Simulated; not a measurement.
## SiS2 with Sb replacing Si — gradients around a point defect

Defect: Sb replacing Si, cell charge +1, 36 atoms; a supercell of SiS2 (space group Ibam) built from a COD entry, with the ions relaxed around the defect (PBE).

```cif
data_structure
_symmetry_space_group_name_H-M 'P 1'
_symmetry_Int_Tables_number 1
_cell_length_a 9.9936
_cell_length_b 11.0483
_cell_length_c 12.3649
_cell_angle_alpha 116.123
_cell_angle_beta 97.516
_cell_angle_gamma 123.557
_cell_volume 884.57
loop_
_atom_site_label
_atom_site_type_symbol
_atom_site_fract_x
_atom_site_fract_y
_atom_site_fract_z
_atom_site_occupancy
Sb1 Sb 0.49980 0.24987 0.99975 1
Si2 Si 0.49975 0.25081 0.49983 1
Si3 Si 0.82326 0.91151 0.99972 1
Si4 Si 0.83412 0.91774 0.50122 1
Si5 Si 0.17651 0.58817 0.99977 1
Si6 Si 0.16652 0.58191 0.49971 1
Si7 Si 0.14436 0.07210 0.99973 1
Si8 Si 0.16772 0.08472 0.50070 1
Si9 Si 0.49897 0.74940 0.99976 1
Si10 Si 0.50081 0.75100 0.50037 1
Si11 Si 0.85423 0.42702 0.99975 1
Si12 Si 0.83392 0.41576 0.49968 1
S13 S 0.09867 0.09572 0.16709 1
S14 S 0.11159 0.10289 0.66615 1
S15 S 0.44819 0.76966 0.16677 1
S16 S 0.44336 0.76772 0.66500 1
S17 S 0.81022 0.45428 0.17436 1
S18 S 0.77664 0.43490 0.66490 1
S19 S 0.55724 0.23218 0.33476 1
S20 S 0.57740 0.23936 0.82513 1
S21 S 0.89054 0.89953 0.33601 1
S22 S 0.87551 0.89113 0.83235 1
S23 S 0.22340 0.56468 0.33468 1
S24 S 0.22550 0.56704 0.83277 1
S25 S 0.30396 0.98774 0.45525 1
S26 S 0.27223 0.96147 0.94942 1
S27 S 0.63704 0.65397 0.45513 1
S28 S 0.63048 0.64818 0.95275 1
S29 S 0.96941 0.31853 0.45385 1
S30 S 0.97998 0.32234 0.95189 1
S31 S 0.33929 0.34416 0.05007 1
S32 S 0.36405 0.34781 0.54576 1
S33 S 0.69315 0.01342 0.04672 1
S34 S 0.69806 0.01472 0.54670 1
S35 S 0.04380 0.68939 0.04764 1
S36 S 0.03032 0.67918 0.54483 1
```

Atom numbers follow the list; atoms alike are taken as one site, whose name carries the number of the first.

The defect sits at fractional position (0.4998, 0.2499, 0.9998).

Method: Kohn–Sham DFT, PBE, plane waves and PAW, scalar-relativistic, 420 eV cutoff, Γ-centred 3×3×2 k-points, Fermi–Dirac smearing 0.01 eV, cell charge +1.

Conventions: |V_zz| ≥ |V_yy| ≥ |V_xx|, η = (V_xx − V_yy)/V_zz, C_Q = eQV_zz/h.

Moments used: Q(121Sb) = -543.0 mb; Q(33S) = -69.40 mb. A dash for C_Q marks nuclei without such a moment.

The last gradient column comes from a run on the pure host: its own cell of 6 atoms at the same lattice, PBE, 8×8×8 k-points, ions relaxed with PBE. Small differences can come from the two k-meshes.

(1) List the sites by distance from the defect with their parameters.

## Answers

(1) The run is not spin-polarised.

| site | atoms alike | distance (Å) | to the next image (Å) | V_zz (10²¹ V/m²) | η | C_Q (MHz) | V_zz (η) in the pure host |
| --- | --- | --- | --- | --- | --- | --- | --- |
| Sb | 1 | 0.00 | 9.99 | -1.40 | 0.84 | 18.4 | Si -0.44 (0.62) |
| S31 | 1 | 2.36 | 7.76 | -18.24 | 0.84 | 30.6 | -13.21 (0.61) |
| S26 | 1 | 2.36 | 7.76 | -18.21 | 0.84 | 30.6 | -13.21 (0.61) |
| S17 | 2 | 2.37 | 8.03 | -18.21 | 0.83 | 30.6 | -13.21 (0.61) |
| Si11 | 1 | 2.95 | 7.71 | 1.39 | 0.91 | – | -0.44 (0.62) |
| Si7 | 1 | 2.96 | 7.70 | 1.57 | 0.93 | – | -0.44 (0.62) |
| Si10 | 1 | 6.21 | 6.22 | -0.46 | 0.81 | – | -0.44 (0.62) |
| S29 | 1 | 6.29 | 6.98 | -13.10 | 0.61 | 22.0 | -13.21 (0.61) |

The nearest sites are listed, then the nearest (where missing) and the farthest of each element: 8 of 32 sites, with |V_zz| up to 13.36 on the others.

Against the pure host, among the host's own atoms, the gradient tensor moves most on S31 at 2.36 Å, by 8.41 along its most changed direction (V_zz from -13.21 to -18.24); on S29, the farthest listed (6.29 Å), it moves by 0.11. On Si11 and Si7 the largest value lies along another axis than in the host, so the two V_zz can't be compared directly.

The impurity has 4 S at 2.36–2.37 Å.

The defect repeats with the cell of 36 atoms, so it feels its images. Si10 and S29 lie about as near to a second image as to the first, so V_zz and η there (zeros too) aren't those beside a lone defect. The shape of the repeated cell lowers the symmetry of the defect's site from 222 to 1, so η and the spread among like neighbours partly reflect the cell. A uniform background compensates the cell's charge. Without spin–orbit coupling (the program notes it for Sb) the gradients can shift by some per cent, and by up to a factor of two as the program warns. With these PAW files V_zz is typically within 2 to 3 % of all-electron values, but misses above 10 % occur on Sb. With a gap of 1.0 eV on this mesh, small gradients can still move by 0.1 × 10²¹ V/m² or more as the k-mesh gets denser. Where η is near 1 the sign of V_zz means little.

Of two timed runs behind this (inputs of 6 to 36 atoms), the shorter took 85 s of wall time and the longer 4.7 min, on one thread of AMD EPYC 9R45 (Zen 5) or Arm Neoverse N1. Launch command: `dft run input.yaml --threads 1 --pin off --max-ram 3072MiB --backend cpu --events-out ev --progress --plain --runs-dir out`. The machines were shared, so the times are rough. The program was a development build.
